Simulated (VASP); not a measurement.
Input of a VASP 6.6.1 run:

File INCAR:

```
PREC = Accurate
ENCUT = 520
EDIFF = 1E-7
ISMEAR = -1
SIGMA = 0.05
LREAL = F
LASPH = T
NELM = 100
ALGO = Normal
ISIF = 2
LWAVE = F
LCHARG = F
GGA = PE
NBANDS = 44
```

Contents of KPOINTS:

```
regular mesh
0
Gamma
  8 8 8
```

The input POSCAR:

```
Sn4P3
1.0
    1.9918564769      1.1499988731     11.8929404635
   -1.9918564769      1.1499988731     11.8929404635
    0.0000000000     -2.2999977463     11.8929404635
Sn P
4 3
Direct
    0.1333944100      0.1333944100      0.1333944100
    0.8666055900      0.8666055900      0.8666055900
    0.2898662400      0.2898662400      0.2898662400
    0.7101337600      0.7101337600      0.7101337600
    0.4292584600      0.4292584600      0.4292584600
    0.5707415400      0.5707415400      0.5707415400
    0.0000000000      0.0000000000      0.0000000000
```

Potentials or basis: VASP PAW PBE potentials, release 64 (Sn_d, P).

Run with:

```sh
$ cat potpaw_PBE.64/Sn_d/POTCAR potpaw_PBE.64/P/POTCAR > POTCAR
$ mpirun -np 1 vasp_std > vasp.out
```

**Question.** Predict the largest force.

**Answer.** 0.089 eV/Å.

**Question.** Predict the pressure.

**Answer.** 1.5 GPa.

**Question.** Predict the band gap on the k mesh.

**Answer.** None (metal or under the smearing width).

Stress tensor (GPa, compression positive):
```
1.64 0.00 0.00
0.00 1.64 0.00
0.00 0.00 1.13
```

Cost: the PBE single point behind this (7 atoms in its input) took 65 min of wall time on one MPI rank of Intel Xeon Platinum 8488C (Sapphire Rapids). The host was shared, so the time is rough.
